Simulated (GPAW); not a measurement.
# FeAs2 (Lollingite) (Pnnm) in GPAW: single point with LDA

Aim: the single point of FeAs2 (Lollingite) with LDA.

All numbers are computed with GPAW 26.7.0; they aren't measurements. Logs are shortened: lines on timing, memory, paths and dates and some standing lists are left out, and cuts for length are marked. The log counts tension as positive stress, the text compression.

**1. The crystal as given**

Symmetry: Pnnm, No. 58, orthorhombic system. The conventional cell has a = 5.301 Å, b = 5.986 Å, c = 2.882 Å, α = 90.00°, β = 90.00°, γ = 90.00°. As (site symmetry m) is surrounded by 3 Fe at 2.36 to 2.39 Å and 1 As at 2.49 Å. Around Fe (site symmetry 2/m) lie 6 As at 2.36 to 2.39 Å.

**2. Single point, LDA, collinear spin, ferromagnetic start**

File run.py:

```python
from ase import Atoms
from ase.dft.bandgap import bandgap
from ase.io import write
from ase.units import GPa
from gpaw import GPAW, PW

atoms = Atoms(['As', 'As', 'As', 'As', 'Fe', 'Fe'],
              cell=[[5.3012, 0.0, 0.0],
                    [0.0, 5.9858, 0.0],
                    [0.0, 0.0, 2.8822]],
              scaled_positions=[[0.3237, 0.8624, 0.5],
                                [0.6763, 0.1376, 0.5],
                                [0.8237, 0.6376, 0.0],
                                [0.1763, 0.3624, 0.0],
                                [0.5, 0.5, 0.5],
                                [0.0, 0.0, 0.0]],
              pbc=True)
atoms.set_initial_magnetic_moments([0.0, 0.0, 0.0, 0.0, 4.0, 4.0])

calc = GPAW(mode=PW(450),
            xc='LDA',
            kpts={'size': (4, 4, 7), 'gamma': True},
            occupations={'name': 'fermi-dirac', 'width': 0.05},
            nbands=36,
            maxiter=120,
            txt='gpaw.txt')
atoms.calc = calc
energy = atoms.get_potential_energy()
forces = atoms.get_forces()
stress = atoms.get_stress()
calc.write('gs.gpw')
write('result.traj', atoms)
print(f'Energy: {energy:.6f} eV')
print('Forces (eV/A):')
print(forces.round(4))
print('Stress (GPa):', (stress / GPa).round(3))
print('Moments:', calc.get_magnetic_moments().round(3))
print('Fermi level:', round(calc.get_fermi_level(), 4), 'eV')
print(f'Gap: {bandgap(calc)[0]:.4f} eV, direct: {bandgap(calc, direct=True)[0]:.4f} eV')
```

Potentials or basis: the program's PAW data sets (release 1.2.1) made for this functional, pw.

On the command line:

```console
OMP_NUM_THREADS=1 python run.py
```

gpaw.txt:

```text
__  _  _
 | _ |_)|_||  |
 |__||  | ||/\| - 26.7.0

Input parameters:
  mode=PW(ecut=450.00000000000006),
  kpts=MonkhorstPack(size=(4, 4, 7), gamma=True),
  maxiter=120,
  nbands=36,
  occupations=Occupations(name='fermi-dirac', width=0.05),
  xc=XC(name='LDA')

Diagonalizing LCAO Hamiltonian
Converting LCAO to pw mode
     .------------.
    /|            |
   / |            |
  /  |   As       |
 *   .---Fe-------.
 |  /     As  As /
 | /            /
 |/  As        /
 Fe-----------*

Atoms  # Å, Bohr magnetons
|   | symbol |        x |        y |        z |    initial magnetic moments |
|---|--------|----------|----------|----------|-----------------------------|
| 0 |     As | 1.715998 | 5.162154 | 1.441100 | ( 0.0000,  0.0000,  0.0000) |
| 1 |     As | 3.585202 | 0.823646 | 1.441100 | ( 0.0000,  0.0000,  0.0000) |
| 2 |     As | 4.366598 | 3.816546 | 0.000000 | ( 0.0000,  0.0000,  0.0000) |
| 3 |     As | 0.934602 | 2.169254 | 0.000000 | ( 0.0000,  0.0000,  0.0000) |
| 4 |     Fe | 2.650600 | 2.992900 | 1.441100 | ( 0.0000,  0.0000,  4.0000) |
| 5 |     Fe | 0.000000 | 0.000000 | 0.000000 | ( 0.0000,  0.0000,  4.0000) |

Unit cell  # Å
| periodic |        x |        y |        z |  lengths |    angles |
|----------|----------|----------|----------|----------|-----------|
|      yes | 5.301200 | 0.000000 | 0.000000 | 5.301200 | 90.000000 |
|      yes | 0.000000 | 5.985800 | 0.000000 | 5.985800 | 90.000000 |
|      yes | 0.000000 | 0.000000 | 2.882200 | 2.882200 | 90.000000 |

Number of symmetries: 4
Symmetry operations  # r_c * U_cc + t_c -> r_c
|   | kind |            matrix            |
|---|------|------------------------------|
| 0 |  E   |  1, 0, 0,  0, 1, 0,  0, 0, 1 |
| 1 |  σ   |  1, 0, 0,  0, 1, 0,  0, 0,-1 |
| 2 |  C2  | -1, 0, 0,  0,-1, 0,  0, 0, 1 |
| 3 |  i   | -1, 0, 0,  0,-1, 0,  0, 0,-1 |

BZ-sampling:
  Number of BZ points: 112
  Number of IBZ points: 40

  Monkhorst-Pack size: [4, 4, 7]
  Monkhorst-Pack shift: [0.125, 0.125, 0.0]

K-points  # in reciprocal-cell coordinates
|     |                                coordinates |     weight |
|-----|--------------------------------------------|------------|
|   0 | (  0.00000000,   0.00000000,   0.00000000) | 0.00892857 |
|   1 | (  0.00000000,   0.00000000,   0.14285714) | 0.01785714 |
|   2 | (  0.00000000,   0.00000000,   0.28571429) | 0.01785714 |
|   3 | (  0.00000000,   0.00000000,   0.42857143) | 0.01785714 |
|   4 | (  0.00000000,   0.25000000,   0.00000000) | 0.01785714 |
|   5 | (  0.00000000,   0.25000000,   0.14285714) | 0.03571429 |
|   6 | (  0.00000000,   0.25000000,   0.28571429) | 0.03571429 |
|   7 | (  0.00000000,   0.25000000,   0.42857143) | 0.03571429 |
|   8 | (  0.00000000,   0.50000000,   0.00000000) | 0.00892857 |
|   9 | (  0.00000000,   0.50000000,   0.14285714) | 0.01785714 |
| ... |                                            |            |
|  39 | (  0.50000000,   0.50000000,   0.42857143) | 0.01785714 |

Plane wave coefficients: 2012
Cutoff: 450.00000000000006 eV

Spin-components: 2 (collinear spins)
Bands:           36
Projectors:      32
Spin-degeneracy: 1
Datatype:        complex128

Parallelization:
  kpt:    1
  domain: 1
  band:   1

Density:
  Valence electrons: 36.0
  Components: 2
  Grid points: [27 30 15]
  Charge: 0.0  # |e|

Potential:
  Grid points: [27 30 15]

species:
  As:
    name:    Arsenic
    Z:       33.0
    valence: 5
    core:    28
    charge:  0.0  # [|e|]
    compensation charges:
      type: gauss
      rc: 0.33  # [Å]
      lmax: 2
    cutoffs:
      filter: 1.87  # [Å]
      core: 2.96  # [Å]
    projectors
    | kind |    occ | energy [eV] | rcut [Å] |
    |------|--------|-------------|----------|
    |   4s |  2.000 |     -14.691 |    1.058 |
    |   4p |  3.000 |      -5.342 |    1.058 |
    |    s |        |      12.520 |    1.058 |
    |    p |        |      21.869 |    1.058 |
    |    d |        |       0.000 |    1.058 |

    Using partial waves for As as LCAO basis

  Fe:
    name:    Iron
    Z:       26.0
    valence: 8
    core:    18
    charge:  0.0  # [|e|]
    compensation charges:
      type: gauss
      rc: 0.33  # [Å]
      lmax: 2
    cutoffs:
      filter: 2.06  # [Å]
      core: 2.67  # [Å]
    projectors
    | kind |    occ | energy [eV] | rcut [Å] |
    |------|--------|-------------|----------|
    |   4s |  2.000 |      -5.481 |    1.164 |
    |   4p |  0.000 |      -1.431 |    1.058 |
    |   3d |  6.000 |      -7.753 |    1.058 |
    |    s |        |      21.730 |    1.164 |
    |    p |        |      25.780 |    1.058 |
    |    d |        |      19.459 |    1.058 |

    Using partial waves for Fe as LCAO basis

Reference energy: -314795.510037  # eV

eigensolver:
  PPCG
  Converge bands: occupied
  niter=2

density mixing:
  MSR1-Mixer
  Pratt-step length: 0.05
  Maximum mixing coefficient: 0.75
  Old densities: 10
  SVD Regularization: 0.005
  Good broyden scale: 1.0
  Trust region scale: 1.0
  Backstep threshold: 4.0
  History deletion threshold: 6.0
  Fourier metric: weight=20.0, sigma=0.015

occupation numbers:
  Fermi-Dirac:
    width: 0.0500  # eV

poisson solver:
  ecut: 3600.0000000000005  # eV

xc functional:
  name: None

convergence criteria:
- Maximum [total energy] change in last 3 cyles: 0.0005 eV / valence electron
- Maximum integral of absolute [dens]ity change: 0.0001 electrons / valence electron
- Maximum integral of absolute [eigenst]ate change: 4e-08 eV^2 / valence electron
maximum number of iterations: 120

SCF iterations
|iter     | |      energy | eigst |  dens |  magmom |
|---------|-|-------------|-------|-------|---------|
|iter:   1| |  -43.133624 | +0.52 |       |  +8.0090|
|iter:   2| |  -42.309599 | -1.39 | -0.54 |  +7.7294|
|iter:   3| |  -42.510570 | -2.35 | -0.63 |  +6.2762|
|iter:   4| |  -43.100558 | -2.06 | -0.78 |  +4.0670|
|iter:   5| |  -44.230851 | -1.81 | -1.16 |  +1.7620|
|iter:   6| |  -45.284897 | -1.50 | -1.02 |  +1.6683|
|iter:   7| |  -43.975469 | -1.62 | -0.88 |  +0.3697|
|iter:   8| |  -44.043962 | -1.91 | -1.19 |  -0.4147|
|iter:   9| |  -43.994826 | -2.18 | -1.39 |  -0.7533|
|iter:  10| |  -44.018022 | -2.69 | -1.59 |  -0.0373|
|iter:  11| |  -44.019224 | -3.97 | -2.13 |  -0.0204|
|iter:  12| |  -44.019469c| -4.40 | -2.52 |  -0.0184|
|iter:  13| |  -44.019452c| -5.07 | -2.81 |  +0.0068|
|iter:  14| |  -44.019454c| -5.44 | -3.23 |  -0.0022|
|iter:  15| |  -44.019516c| -5.63 | -3.21 |  +0.0058|
|iter:  16| |  -44.019510c| -6.88 | -3.58 |  +0.0010|
|iter:  17| |  -44.019506c| -7.87c| -4.18c|  -0.0001|

Converged in 17 steps
Energy contributions relative to reference atoms: (reference = -314795.510037)

Energy contributions:
  Kinetic:          48.388950
  Coulomb:         -42.656294
  Zero:              0.223950
  External:          0.000000
  Xc:              -49.973810
  Entropy:          -0.004606
  Spinorbit:         0.000000
  ----------------------------
  Free energy:     -44.021809
  Extrapolated:    -44.019506

dipole moment: (-13.021099, -14.702651, -26.250443)  # |e|*Ang

Total magnetic moment: (0.000000, 0.000000, -0.000120)

Local magnetic moments
|        x |        y |         z |
|----------|----------|-----------|
| 0.000000 | 0.000000 | -0.000010 |  # As   0
| 0.000000 | 0.000000 | -0.000010 |  # As   1
| 0.000000 | 0.000000 |  0.000010 |  # As   2
| 0.000000 | 0.000000 |  0.000010 |  # As   3
| 0.000000 | 0.000000 | -0.000043 |  # Fe   4
| 0.000000 | 0.000000 | -0.000143 |  # Fe   5

Fermi level: 8.776
Eigenvalues  # (at kpt = [0.000, 0.000, 0.000])
| band index |      eig [eV] | occ [0-1] |      eig [eV] | occ [0-1] |
|------------|---------------|-----------|---------------|-----------|
|          0 |        -5.749 |     1.000 |        -5.749 |     1.000 |
|        ... |               |           |               |           |
|         10 |         6.985 |     1.000 |         6.985 |     1.000 |
|         11 |         7.372 |     1.000 |         7.372 |     1.000 |
|         12 |         7.539 |     1.000 |         7.539 |     1.000 |
|         13 |         7.557 |     1.000 |         7.556 |     1.000 |
|         14 |         8.072 |     1.000 |         8.072 |     1.000 |
|         15 |         8.424 |     0.999 |         8.424 |     0.999 |
|         16 |         8.474 |     0.998 |         8.474 |     0.998 |
|         17 |         8.558 |     0.987 |         8.558 |     0.987 |
|         18 |        10.239 |     0.000 |        10.239 |     0.000 |
|         19 |        11.103 |     0.000 |        11.103 |     0.000 |
|         20 |        12.840 |     0.000 |        12.840 |     0.000 |
|         21 |        13.345 |     0.000 |        13.345 |     0.000 |
|         22 |        13.373 |     0.000 |        13.373 |     0.000 |
|         23 |        13.557 |     0.000 |        13.556 |     0.000 |
|         24 |        15.016 |     0.000 |        15.016 |     0.000 |
|         25 |        15.029 |     0.000 |        15.029 |     0.000 |
|        ... |               |           |               |           |
|         35 |        20.395 |     0.000 |        21.190 |     0.000 |

Gap: 0.239 eV
Transition (v -> c):
  (s=1, k=9, n=17, [0.00, 0.50, 0.14]) -> (s=1, k=2, n=18, [0.00, 0.00, 0.29])
Direct/indirect transitions are different
Direct gap: 0.407 eV
Transition at: (s=1, k=6, n=17, [0.00, 0.25, 0.29])

Forces  # eV/Ang
|        x |        y |       z |
|----------|----------|---------|
| -0.36610 | -0.16796 | 0.00000 |  # As   0
|  0.36610 |  0.16796 | 0.00000 |  # As   1
| -0.36551 |  0.16805 | 0.00000 |  # As   2
|  0.36551 | -0.16805 | 0.00000 |  # As   3
|  0.00000 |  0.00000 | 0.00000 |  # Fe   4
|  0.00000 |  0.00000 | 0.00000 |  # Fe   5

Stress tensor  # eV/Ang^3
|        x |        y |        z |
|----------|----------|----------|
| 0.062896 | 0.000001 | 0.000000 |
| 0.000001 | 0.062526 | 0.000000 |
| 0.000000 | 0.000000 | 0.055326 |

# Writing to gs.gpw (mode='')
```

Wall time 3.6 min (1 thread of Intel Xeon Platinum 8259CL at 2.50GHz (Skylake/Cascade Lake), shared host); peak memory 0.27 GiB.

Results:

```
Free energy            : -44.0218 eV
Pressure               : -9.7 GPa
Largest force          : 0.403 eV/Å
Band gap on the k mesh : 0.24 eV, indirect (least direct gap 0.41 eV)
Net moment             : 0.00 μB per cell
```

Forces on the atoms (eV/Å):
```
As  -0.366 -0.168  0.000
As   0.366  0.168  0.000
As  -0.366  0.168  0.000
As   0.366 -0.168  0.000
Fe   0.000  0.000  0.000
Fe   0.000  0.000  0.000
```

Stress tensor (GPa, compression positive):
```
-10.08   0.00   0.00
  0.00 -10.02   0.00
  0.00   0.00  -8.86
```

Levels at points of the mesh, in eV from the valence-band top:
Spin up:
```tsv
k point	band 14	band 15	band 16	band 17	band 18	band 19	band 20	band 21	band 22	band 23
(0.00, 0.00, 0.00)	-1.06	-0.55	-0.20	-0.15	-0.06	1.62	2.48	4.22	4.72	4.75
(0.00, 0.50, 0.00)	-1.05	-0.23	-0.23	-0.19	-0.19	2.41	2.41	2.93	2.93	3.58
(0.50, 0.00, 0.00)	-1.14	-0.59	-0.59	-0.15	-0.15	3.17	3.17	3.61	3.61	4.20
(0.50, 0.50, 0.00)	-1.18	-1.04	-1.04	-0.11	-0.11	1.34	1.34	4.34	4.34	4.85
```
Spin down:
| k point | band 14 | band 15 | band 16 | band 17 | band 18 | band 19 | band 20 | band 21 | band 22 | band 23 |
| --- | --- | --- | --- | --- | --- | --- | --- | --- | --- | --- |
| (0.00, 0.00, 0.00) | -1.06 | -0.55 | -0.20 | -0.15 | -0.06 | 1.62 | 2.48 | 4.22 | 4.72 | 4.75 |
| (0.00, 0.50, 0.00) | -1.05 | -0.23 | -0.23 | -0.19 | -0.19 | 2.41 | 2.41 | 2.93 | 2.93 | 3.58 |
| (0.50, 0.00, 0.00) | -1.14 | -0.59 | -0.59 | -0.15 | -0.15 | 3.17 | 3.17 | 3.61 | 3.61 | 4.20 |
| (0.50, 0.50, 0.00) | -1.18 | -1.04 | -1.04 | -0.11 | -0.11 | 1.34 | 1.34 | 4.34 | 4.34 | 4.85 |

Caveat: the cutoff is short for stress and forces, so pressures can be off by a GPa or more; the starting moments collapsed, and a magnetic state may lie lower; an odd mesh through Γ misses points on the zone boundary, where band edges often lie.
